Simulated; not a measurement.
Write the native input for the program that does the following.

```yaml
Task: band structure
Functional: PBEsol
Potentials_or_basis: all-electron LAPW, non-relativistic
Cutoff: 263 eV (chosen from the basis error)
Basis_error_allowed: 0.001 eV/atom
k_mesh: 8 × 8 × 8
Occupations: fermi-dirac, width 0.05 eV
Spin: no spin polarisation
```

InRh:

```xyz
2
Lattice="3.1960 0.0000 0.0000 0.0000 3.1960 0.0000 0.0000 0.0000 3.1960" Properties=species:S:1:pos:R:3 pbc="T T T"
In    1.5980    1.5980    1.5980
Rh    0.0000    0.0000    0.0000
```

The input as run:

input.yaml

```yaml
crystal:
  lattice:
    - [3.196, 0.0, 0.0]
    - [0.0, 3.196, 0.0]
    - [0.0, 0.0, 3.196]
  atoms:
    - { symbol: In, position: [0.5, 0.5, 0.5] }
    - { symbol: Rh, position: [0.0, 0.0, 0.0] }
kpoints:
  mp_grid: { grid: [8, 8, 8] }
  band_path:
    path:
      - [0.0, 0.0, 0.0]
      - [0.0, 0.5, 0.0]
      - [0.5, 0.5, 0.0]
      - [0.0, 0.0, 0.0]
      - [0.5, 0.5, 0.5]
      - [0.0, 0.5, 0.0]
    npoints: 12
scf:
  occupations: { method: fermi_dirac, width: 0.05 }
hamiltonian:
  xc: pbesol
  pseudopotentials:
    kind: all_electron
    lapw: { basis_error: 0.001 }
    relativity: none
output:
  forces: true
  stress: true
  eigenvalues: true
```

Potentials or basis: all-electron LAPW, non-relativistic.

Command:

```bash
$ dft run input.yaml --threads 1 --pin off --max-ram 3072MiB --backend cpu --events-out ev --progress --plain --runs-dir out
```

Results of the run:

* Pressure: 4.5 GPa
* Band gap along the path: none (metal or under the smearing width)

Caveat: relativity is left out, which matters for the heavier elements; spin-orbit coupling is left out, which moves the levels of the heavy elements.

Run time: 34 s on 1 thread of Intel(R) Xeon(R) Processor @ 2.50GHz (Skylake/Cascade Lake), on a shared host, peak memory 0.35 GiB.
